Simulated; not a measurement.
**SnS: the effect of functional**

Crystal: SnS.

```xyz
2
Lattice="0.0000 3.2651 3.2651 3.2651 0.0000 3.2651 3.2651 3.2651 0.0000" Properties=species:S:1:pos:R:3 pbc="T T T"
Sn    0.0000    0.0000    0.0000
S     1.6326    1.6326    1.6326
```

Measurements of this composition are mostly on another form, of space group No. 62.

Alike in all runs:

| Item | Value |
| --- | --- |
| Program | unnamed code |
| Task | band structure |
| Potentials or basis | all-electron LAPW, scalar-relativistic |
| Basis error allowed | 0.001 eV/atom |
| k mesh | 7 × 7 × 7 |
| Occupations | fermi-dirac, width 0.05 eV |
| Spin | no spin polarisation |

| functional | cutoff | gap on the mesh (eV) | pressure (GPa) |
| --- | --- | --- | --- |
| LDA | 192 eV (chosen from the basis error) | ? | ? |
| PBEsol | 191 eV (chosen from the basis error) | 0.32 | -1.8 |
| r2SCAN | 191 eV (chosen from the basis error) | 0.45 | -0.9 |

Q: What does the run with functional LDA give?

A: gap on the mesh 0.28 eV; pressure -2.9 GPa.

Caveats: spin-orbit coupling is left out, which moves the levels of the heavy elements; the mesh misses the band edges, which the band path finds closer together.

Runs at the PBE level aren't shown here.

Wall-clock times with 2 atoms in the input: LDA band structure, 58 s; PBEsol band structure, 67 s; r2SCAN band structure, 81 s. They ran on one thread of Intel Xeon at 2.5 GHz (Skylake/Cascade Lake). The times give a sense of scale, and aren't a controlled comparison. The hosts were shared, so the times are rough. The program was a development build.
